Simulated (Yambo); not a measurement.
# Nb2N (P-3m1) in Yambo: further runs, part 2 of 2

Yambo 5.3.0. The steps go on from the part before.

**4. Energy-loss spectrum, LDA**

eels8.in

```
optics
chi
Chimod= "HARTREE"
% BndsRnXd
 1 | 41 |
%
NGsBlkXd= 2 Ry
% LongDrXd
 1 | 1 | 1 |
%
% QpntsRXd
 6 | 6 |
%
% EnRngeXd
 0 | 40 | eV
%
% DmRngeXd
 0.2 | 0.2 | eV
%
ETStpsXd= 200
```

scf.in

```
&CONTROL
  calculation = 'scf'
  prefix = 'pwscf'
  outdir = './tmp'
  pseudo_dir = './pseudo'
/
&SYSTEM
  ibrav = 0
  A = 3.15742006
  nat = 3
  ntyp = 2
  ecutwfc = 59
  nbnd = 23
  occupations = 'smearing'
  smearing = 'fd'
  degauss = 0.00367493
  force_symmorphic = .true.
/
&ELECTRONS
  conv_thr = 6d-10
  electron_maxstep = 120
  mixing_beta = 0.5
/
ATOMIC_SPECIES
Nb    92.9064 Nb.upf
N     14.0070 N.upf
CELL_PARAMETERS alat
   1.0000000001    0.0000000000    0.0000000000
  -0.5000000000    0.8660254039    0.0000000000
   0.0000000000    0.0000000000    1.5381839944
ATOMIC_POSITIONS alat
Nb     0.0000000000    0.5773502693    1.1499155906
Nb     0.5000000001    0.2886751346    0.3882684039
N      0.0000000000    0.0000000000    0.7690919972
K_POINTS automatic
12 12 6 0 0 0
```

nscf.in

```
&CONTROL
  calculation = 'nscf'
  prefix = 'pwscf'
  outdir = './tmp'
  pseudo_dir = './pseudo'
/
&SYSTEM
  ibrav = 0
  A = 3.15742006
  nat = 3
  ntyp = 2
  ecutwfc = 59
  nbnd = 41
  occupations = 'smearing'
  smearing = 'fd'
  degauss = 0.00367493
  force_symmorphic = .true.
/
&ELECTRONS
  conv_thr = 1d-08
  diago_full_acc = .true.
  diago_thr_init = 1d-06
/
ATOMIC_SPECIES
Nb    92.9064 Nb.upf
N     14.0070 N.upf
CELL_PARAMETERS alat
   1.0000000001    0.0000000000    0.0000000000
  -0.5000000000    0.8660254039    0.0000000000
   0.0000000000    0.0000000000    1.5381839944
ATOMIC_POSITIONS alat
Nb     0.0000000000    0.5773502693    1.1499155906
Nb     0.5000000001    0.2886751346    0.3882684039
N      0.0000000000    0.0000000000    0.7690919972
K_POINTS automatic
9 9 6 0 0 0
```

Potentials or basis: PseudoDojo 0.4.1 SR LDA standard.

Launch:

```sh
$ OMP_NUM_THREADS=1 pw.x -in scf.in > scf.out
$ OMP_NUM_THREADS=1 pw.x -in nscf.in > nscf.out
$ cd tmp/pwscf.save; p2y; mv SAVE ../..; cd ../..
$ OMP_NUM_THREADS=1 yambo
$ OMP_NUM_THREADS=1 yambo -F eels8.in -J eels8 -C eels8_out
```

Yambo's report:

```text
[... sections 02.01 to 02.04 as in the set-up run ...]

[... 5 lines left out ...]
  [X] Bosonic    Temperature                        :  0.258606E-1   300.100    [eV K]
  [X] Finite Temperature mode                       : yes
  [X] El. density                                   :  0.73931E+24 [cm-3]
  [X] Fermi Level                                   :  17.77032 [eV]

  [X] === Gaps and Widths ===
  [X] Conduction Band Min                           :  17.77032 [eV]
  [X] Valence Band Max                              :  17.77032 [eV]
  [X] Filled Bands                                  :  15
  [X] Metallic Bands                                :  16  18
  [X] Empty Bands                                   :   19   41

  [X] === Metallic Characters ===
  [X] N of el / N of met el                         :  31.00000   1.02927
  [X] Average metallic occ.                         :  0.085772

  [WARNING] [X] Metallic system

 [03] Transferred momenta grid and indexing
 ==========================================

 IBZ Q-points                                      :   62
 BZ  Q-points                                      :   486

 K/Q-points units:
 rlu = crystal or reduced units; cc = cartesian coordinates; iku = interal k-units

 Q [ 1]         [rlu]:  0.000000  0.000000  0.000000
 Q [ 2]         [rlu]:  0.000000  0.000000  0.166667
 Q [ 3]         [rlu]:  0.000000  0.000000  0.333333
 Q [ 4]         [rlu]:  0.000000  0.000000 -0.500000
 Q [ 5]         [rlu]: -0.22691E-18  0.11111       0.0000
 Q [ 6]         [rlu]: -0.22691E-18  0.11111      0.16667
 Q [ 7]         [rlu]: -0.22691E-18  0.11111      0.33333
 Q [ 8]         [rlu]: -0.22691E-18  0.11111     -0.50000
 Q [ 9]         [rlu]: -0.45383E-18  0.22222       0.0000
 Q [10]         [rlu]: -0.45383E-18  0.22222      0.16667
 Q [11]         [rlu]: -0.45383E-18  0.22222      0.33333
 Q [12]         [rlu]: -0.45383E-18  0.22222     -0.50000
 Q [13]         [rlu]: -0.68074E-18  0.33333       0.0000
 Q [14]         [rlu]: -0.68074E-18  0.33333      0.16667
 Q [15]         [rlu]: -0.68074E-18  0.33333      0.33333
[... 33 lines left out ...]
 Q [49]         [rlu]: -0.22691E-18  0.11111     -0.16667
 Q [50]         [rlu]: -0.22691E-18  0.11111     -0.33333

 Remaining 12 points informations can be written running with -fatlog

 [04] Optics
 ===========

 [WF-X loader] Normalization (few states)  min/max  :  0.21279E-16   1.0000

 [X-CG] R(p) Tot o/o(of R):   73264  197962     100
```

o-eels8.eel_q6_inv_rpa_dyson:

```text
# Electron Energy Loss @ Q(6): -0.22691443E-18  0.11111111      0.16666667     [iku]
#
# [ X ] Hartree size                              :   35
# [GEN] GF Energies                               : Slater exchange(X)+Perdew & Wang(C)
# [GEN] Green`s Function                          : Retarded
#
#    E[1] [eV]          Im(eel)            Re(eel)            Im(eel_o)          Re(eel_o)
#
        0.000000          -0.198094E-7       -0.026117          -0.46096E-20       -0.021088
        0.201005           0.002978          -0.025869           0.003044          -0.020864
        0.402010           0.006283          -0.025572           0.006349          -0.020590
        0.603015           0.009513          -0.026018           0.009591          -0.020969
        0.804020           0.011457          -0.025602           0.011614          -0.020510
        1.005025           0.014098          -0.024176           0.014368          -0.019009
[... 192 lines left out ...]
        39.79899           0.739762          -0.495838           2.803446          -1.097785
        40.00000           0.707474          -0.483794           2.932073          -1.050564
#
```

Run time: 4.7 min. Hardware: 1 thread of Intel Xeon at 2.50GHz (Skylake/Cascade Lake), shared host; peak memory 0.47 GiB.

Results:

```yaml
Band_gap_on_the_k_mesh_mean-field_level: none (metal or under the smearing width)
Peak_of_the_energy-loss_function: 23.3 eV
```

Energy-loss function at q = [0.0, 0.11111, 0.16667] (reciprocal lattice):
| energy (eV) | loss |
| --- | --- |
| 0.0 | 0.000 |
| 1.8 | 0.028 |
| 3.4 | 0.065 |
| 5.2 | 0.109 |
| 7.0 | 0.159 |
| 8.6 | 0.230 |
| 10.5 | 0.208 |
| 12.3 | 0.327 |
| 13.9 | 0.410 |
| 15.7 | 0.640 |
| 17.5 | 0.865 |
| 19.1 | 1.303 |
| 20.9 | 1.242 |
| 22.5 | 1.802 |
| 24.3 | 1.494 |
| 26.1 | 0.954 |
| 27.7 | 0.728 |
| 29.5 | 0.505 |
| 31.4 | 0.319 |
| 33.0 | 0.371 |
| 34.8 | 0.432 |
| 36.6 | 0.497 |
| 38.2 | 0.377 |
| 40.0 | 0.707 |

Caveat: the ground state has no gap, which makes the many-body step unreliable.

**5. Energy-loss spectrum, LDA**

eels9.in

```
optics
chi
Chimod= "HARTREE"
% BndsRnXd
 1 | 41 |
%
NGsBlkXd= 2 Ry
% LongDrXd
 1 | 1 | 1 |
%
% QpntsRXd
 2 | 2 |
%
% EnRngeXd
 0 | 30 | eV
%
% DmRngeXd
 0.2 | 0.2 | eV
%
ETStpsXd= 200
```

scf.in is that of step 4.

nscf.in is that of step 4.

Potentials or basis: PseudoDojo 0.4.1 SR LDA standard.

Launch:

```sh
$ OMP_NUM_THREADS=1 pw.x -in scf.in > scf.out
$ OMP_NUM_THREADS=1 pw.x -in nscf.in > nscf.out
$ cd tmp/pwscf.save; p2y; mv SAVE ../..; cd ../..
$ OMP_NUM_THREADS=1 yambo
$ OMP_NUM_THREADS=1 yambo -F eels9.in -J eels9 -C eels9_out
```

Yambo's report:

```text
[... sections 02.01 to 02.04 as in the set-up run ...]

[... 5 lines left out ...]
  [X] Bosonic    Temperature                        :  0.258606E-1   300.100    [eV K]
  [X] Finite Temperature mode                       : yes
  [X] El. density                                   :  0.73931E+24 [cm-3]
  [X] Fermi Level                                   :  17.77032 [eV]

  [X] === Gaps and Widths ===
  [X] Conduction Band Min                           :  17.77032 [eV]
  [X] Valence Band Max                              :  17.77032 [eV]
  [X] Filled Bands                                  :  15
  [X] Metallic Bands                                :  16  18
  [X] Empty Bands                                   :   19   41

  [X] === Metallic Characters ===
  [X] N of el / N of met el                         :  31.00000   1.02927
  [X] Average metallic occ.                         :  0.085772

  [WARNING] [X] Metallic system

 [03] Transferred momenta grid and indexing
 ==========================================

 IBZ Q-points                                      :   62
 BZ  Q-points                                      :   486

 K/Q-points units:
 rlu = crystal or reduced units; cc = cartesian coordinates; iku = interal k-units

 Q [ 1]         [rlu]:  0.000000  0.000000  0.000000
 Q [ 2]         [rlu]:  0.000000  0.000000  0.166667
 Q [ 3]         [rlu]:  0.000000  0.000000  0.333333
 Q [ 4]         [rlu]:  0.000000  0.000000 -0.500000
 Q [ 5]         [rlu]: -0.22691E-18  0.11111       0.0000
 Q [ 6]         [rlu]: -0.22691E-18  0.11111      0.16667
 Q [ 7]         [rlu]: -0.22691E-18  0.11111      0.33333
 Q [ 8]         [rlu]: -0.22691E-18  0.11111     -0.50000
 Q [ 9]         [rlu]: -0.45383E-18  0.22222       0.0000
 Q [10]         [rlu]: -0.45383E-18  0.22222      0.16667
 Q [11]         [rlu]: -0.45383E-18  0.22222      0.33333
 Q [12]         [rlu]: -0.45383E-18  0.22222     -0.50000
 Q [13]         [rlu]: -0.68074E-18  0.33333       0.0000
 Q [14]         [rlu]: -0.68074E-18  0.33333      0.16667
 Q [15]         [rlu]: -0.68074E-18  0.33333      0.33333
[... 33 lines left out ...]
 Q [49]         [rlu]: -0.22691E-18  0.11111     -0.16667
 Q [50]         [rlu]: -0.22691E-18  0.11111     -0.33333

 Remaining 12 points informations can be written running with -fatlog

 [04] Optics
 ===========

 [WF-X loader] Normalization (few states)  min/max  :  0.21279E-16   1.0000

 [X-CG] R(p) Tot o/o(of R):   36451  197965     100
```

Wall time 3.8 min (1 thread of Intel Xeon at 2.50GHz (Skylake/Cascade Lake), shared host); peak memory 0.47 GiB.

Results:

| Item | Value |
| --- | --- |
| Band gap on the k mesh, mean-field level | none (metal or under the smearing width) |
| Peak of the energy-loss function | 22.5 eV |

Energy-loss function at q = [0.0, 0.0, 0.166667] (reciprocal lattice):
```tsv
energy (eV)	loss
0.0	0.000
1.4	0.025
2.6	0.048
3.9	0.087
5.3	0.084
6.5	0.121
7.8	0.202
9.2	0.250
10.4	0.258
11.8	0.265
13.1	0.272
14.3	0.381
15.7	0.539
16.9	0.978
18.2	1.187
19.6	1.501
20.8	1.612
22.2	1.596
23.5	1.683
24.7	1.153
26.1	0.843
27.4	0.767
28.6	0.576
30.0	0.418
```

Caveat: the ground state has no gap, which makes the many-body step unreliable.

**6. Summary**

```csv
task,direction of the field or of q to 0,broadening,kernel,top of the energy range,energy points,other keys,gap on the mesh (eV)
optical spectrum,x,0.2 eV,long-range correction,15 eV,200,"several, not listed",none
optical spectrum,x + y + z,0.1 eV,Hartree (RPA with local fields),10 eV,300,"several, not listed",none
energy-loss spectrum,-,0.2 eV,Hartree (RPA with local fields),40 eV,200,-,none
energy-loss spectrum,-,0.2 eV,Hartree (RPA with local fields),30 eV,200,-,none
```

Alike in all rows: level LDA; potentials or basis PseudoDojo 0.4.1 SR LDA standard; no spin polarisation; cell as given; k mesh 9 × 9 × 6; cutoff (eV) 803; smearing fermi-dirac 0.05 eV.

Caveats: the ground state has no gap, which makes the many-body step unreliable; the intraband (Drude) term of the metal is left out (some runs); spectra need much finer meshes, so this one isn't converged (some runs); the long-range kernel's strength is typed, not fitted to the crystal's screening (some runs); independent-particle spectra lack excitons (some runs); these spectra lack excitons (some runs).

Total energies depend on the potentials used, so only differences within one code and one set of settings carry meaning.
